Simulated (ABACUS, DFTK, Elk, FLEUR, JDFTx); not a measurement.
## Equation of state of Au under PBEsol

It takes space group Fm-3m (No. 225, cubic). The conventional cell has a = 4.070 Å, b = 4.070 Å, c = 4.070 Å, α = 90.00°, β = 90.00°, γ = 90.00°. Au (site symmetry m-3m) has 12 Au at 2.88 Å as nearest neighbours.

The cell was scaled at fixed shape and fractions and run with JDFTx, PseudoDojo-SR-PBEsol-0.4.1-standard with smoothed tails, cutoff 1034 eV; PBEsol, k mesh 11 × 11 × 11 on the cell of 1 atom, fermi-dirac occupations of 0.05 eV, no spin polarisation, no spin-orbit coupling. Energies are those that the program minimises, any entropy of the smearing included. For a metal such a mesh isn't converged to the digits shown.

```tsv
V (Å³/atom)	energy over the lowest row (meV/atom)
15.8435	47.80
16.1806	22.18
16.5177	6.67
16.8548	0.00
17.1919	1.06
17.5290	?
17.8661	22.61
```

Fit the third-order Birch-Murnaghan form, give V0, B0 and B′, and predict the energy left open.

With y = (V0/V)^(2/3), E = E0 + (9 V0 B0/16) [(y - 1)³ B′ + (y - 1)² (6 - 4y)]. Least squares through the rows shown give V0 = 16.9723 Å³/atom, E0 = -0.46 meV, B0 = 176.3 GPa (1 eV/Å³ = 160.218 GPa) and B′ = 5.77, with a largest miss of 0.02 meV. At V = 17.5290 the form with these constants gives 8.88 meV; the run gave 8.87 meV an atom. Other set-ups at this level, from all their volumes (Å³/atom, GPa): ABACUS, PseudoDojo NC SR 0.4.1 PBEsol standard, plane waves: V0 16.974, B0 176.4; DFTK, PseudoDojo SR PBEsol 0.4.1 standard (PBEsol): V0 16.973, B0 176.4; Elk, all-electron APW+lo, large basis: V0 17.011, B0 175.7; FLEUR, all-electron, FLAPW: V0 17.017, B0 175.7. Measured volume: 16.95 Å³/atom at 298 K (arxiv:1805.06931), so the fit lies +0.1 % from it. Measured modulus: 167 GPa (pmc:11102561, doi:10.1038/s41598-024-61861-2), so the fit lies +5.6 % from it. The runs are for a static lattice.

Wall time of the runs, where recorded: PBEsol single point in Elk, 84 s on 4 threads of Arm Neoverse V2. The times give a sense of scale. The hosts were shared, so the times are rough.
